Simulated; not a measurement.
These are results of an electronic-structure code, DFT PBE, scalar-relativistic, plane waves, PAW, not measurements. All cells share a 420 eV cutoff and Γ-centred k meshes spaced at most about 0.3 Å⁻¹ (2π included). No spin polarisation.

Temperature and zero-point effects are left out.

Question: Order these relaxed structures of ZnH2O2 by energy, lowest first, with the energy over the lowest of them.
1.

```
CELL_PARAMETERS angstrom
5.62664 0.00000 0.00000
0.00000 5.62664 0.00000
0.00000 0.00000 2.44972
ATOMIC_POSITIONS crystal
Zn 0.00000 0.00000 0.50000
Zn 0.50000 0.50000 0.50000
H 0.35144 0.14856 0.00000
H 0.85144 0.35144 0.00000
H 0.64856 0.85144 0.00000
H 0.14856 0.64856 0.00000
O 0.18268 0.68268 0.50000
O 0.31733 0.18268 0.50000
O 0.81732 0.31733 0.50000
O 0.68268 0.81732 0.50000
```

2.

```
CELL_PARAMETERS angstrom
3.24461 0.00000 0.00000
-1.62231 2.80992 0.00000
0.00000 0.00000 4.76266
ATOMIC_POSITIONS crystal
Zn 0.00000 0.00000 0.00000
H 0.33333 0.66667 0.42109
H 0.66667 0.33333 0.57891
O 0.33333 0.66667 0.21703
O 0.66667 0.33333 0.78297
```

3.

```
CELL_PARAMETERS angstrom
4.88444 0.00000 0.00000
0.00000 5.10951 0.00000
0.00000 0.00000 8.66550
ATOMIC_POSITIONS crystal
Zn 0.07194 0.64660 0.12346
Zn 0.92806 0.14660 0.37654
Zn 0.57194 0.85340 0.87654
Zn 0.42806 0.35341 0.62346
H 0.25149 0.18042 0.15632
H 0.74851 0.68042 0.34368
H 0.75149 0.31958 0.84368
H 0.24851 0.81958 0.65632
H 0.03221 0.63751 0.84409
H 0.96779 0.13751 0.65591
H 0.53221 0.86249 0.15591
H 0.46779 0.36249 0.34409
O 0.18141 0.31926 0.22684
O 0.81859 0.81926 0.27316
O 0.68141 0.18074 0.77316
O 0.31859 0.68074 0.72684
O 0.88303 0.61243 0.92156
O 0.11697 0.11243 0.57844
O 0.38303 0.88757 0.07844
O 0.61697 0.38757 0.42157
```

Answer: 3 (0 meV/atom), 2 (81 meV/atom), 1 (554 meV/atom). Forms: cell 3 P2_12_12_1; cell 2 P-3m1; cell 1 P4/mbm. Counting O atoms around H and Zn (those within 1.25 times the shortest such distance or 1.15 times the sum of covalent radii, 1.27 where that leaves under three): cell 3 has Zn 4, H 1; cell 2 has Zn 6, H 1; cell 1 has Zn 4, H 2. Origin: cell 1, invented; cell 2, reached from a Materials Project cell, among other starts; cell 3, reached from a Materials Project cell.

No dispersion correction is applied, so the spacing and binding between layers, chains or molecules are poorly described (P-3m1), and this can change margins and order among such cells. With hydrogen, zero-point motion can shift such differences by 10 meV/atom or more. Cells relaxed within their symmetry can be saddle points. Some structure types and database cells were kept out of the candidates from the start, so a known form may be missing.
